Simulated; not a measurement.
The system is TiNi.

```
CELL_PARAMETERS angstrom
2.98807 0.00000 0.00000
0.00000 2.98807 0.00000
0.00000 0.00000 2.98807
ATOMIC_POSITIONS crystal
Ni 0.00000 0.00000 0.00000
Ti 0.50000 0.50000 0.50000
```

The cell comes from a database or a generator and needn't be the stable form of this composition.

* Program: an electronic-structure code
* Task: relaxation of cell and atoms
* Functional: PBE
* Potentials or basis: all-electron LAPW, scalar-relativistic
* Basis error allowed: 0.001 eV/atom
* k mesh: 7 × 7 × 7
* Occupations: fermi-dirac, width 0.05 eV
* Spin: collinear spin, ferromagnetic start
* Starting moments: [1.0, 1.0] μB

At the start: volume 13.34 Å³/atom.

Task: How do energy, volume and symmetry change on relaxing?

Result: Over 4 steps the energy falls by 3.1 meV/atom and the volume is 13.63 Å³/atom (+2.2 %); space group Pm-3m (No. 221, to 0.05 Å); moment 0.00 μB per cell.

The path:
```tsv
step	energy change (eV)	largest force (eV/Å)	volume (Å³)
1	0.0000	0.0000	26.68
2	-0.0063	0.0000	27.24
3	-0.0063	0.0000	27.25
4	-0.0063	0.0000	27.25
```

Final structure:
```yaml
crystal:
  lattice:
    - [3.00934, 0.00000, 0.00000]
    - [0.00000, 3.00934, 0.00000]
    - [0.00000, 0.00000, 3.00934]
  atoms:
    - { symbol: Ni, position: [0.00000, 0.00000, 0.00000] }
    - { symbol: Ti, position: [0.50000, 0.50000, 0.50000] }
```

Caveat: the k mesh is thin for a metal, which can move the energy by tens of meV per atom; the starting moments weren't kept.

The PBE cell relaxation behind this (2 atoms in its input) took 25 s of wall time on 2 threads of Arm Neoverse V1, with a peak memory of 0.38 GiB. The command was `dft run input.yaml --threads 2 --pin off --max-ram 6144MiB --backend cpu --events-out ev --progress --plain --runs-dir out`. The host was shared with other jobs. The program was a development build.
